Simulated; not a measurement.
Method: DFT PBE, scalar-relativistic, plane waves, PAW. All cells share a 420 eV cutoff and Γ-centred k meshes spaced at most about 0.3 Å⁻¹ (2π included). No spin polarisation.

All energies are static (0 K, no zero-point motion).

Compare these two cells of InGa2N3, each relaxed at this level.

A. Space group I-4m2 (No. 119), tetragonal, a = 3.321 Å, c = 14.241 Å. In is surrounded by 4 N at 2.16 Å; around Ga lie 4 N at 1.98–1.99 Å; around N on a site of symmetry -4m2 lie 4 Ga at 1.99 Å; around N on a site of symmetry 2mm lie 2 Ga at 1.98 Å and 2 In at 2.16 Å.

B. Space group P3m1 (No. 156), trigonal, a = 3.331 Å, c = 8.220 Å. In has 4 N at 2.11–2.19 Å; Ga on its first site is surrounded by 4 N at 1.97–2.02 Å; around Ga on its second site lie 4 N at 1.94–2.02 Å; N on its first site is surrounded by 4 Ga at 1.97–2.02 Å; N on its second site is surrounded by 1 Ga at 1.94 Å and 3 In at 2.11 Å; 1 more site not described.

Question: Which form is favoured at zero pressure, and by what margin per atom?

Answer: A is lower, by 26 meV/atom. A has In and Ga ordered on zinc blende sites, space group I-4m2 (No. 119), 13.1 Å³/atom and a gap of 0.54 eV on its mesh; B has In and Ga ordered on zinc blende sites, space group P3m1 (No. 156), 13.2 Å³/atom and a gap of 0.35 eV. Both come from invented guesses. Shaken at random and relaxed again, B came back. The lowest form computed isn't among them: it has In and Ga ordered on wurtzite sites, space group Cmc2_1 (No. 36), 13.0 Å³/atom, is reached from a Materials Project cell and lies 35 meV/atom below the best shown.

Kohn–Sham gaps at this level usually fall short of measured ones. Cells without such a test can be saddle points. Some candidate types were left out of the draw beforehand, so a known form may be missing.
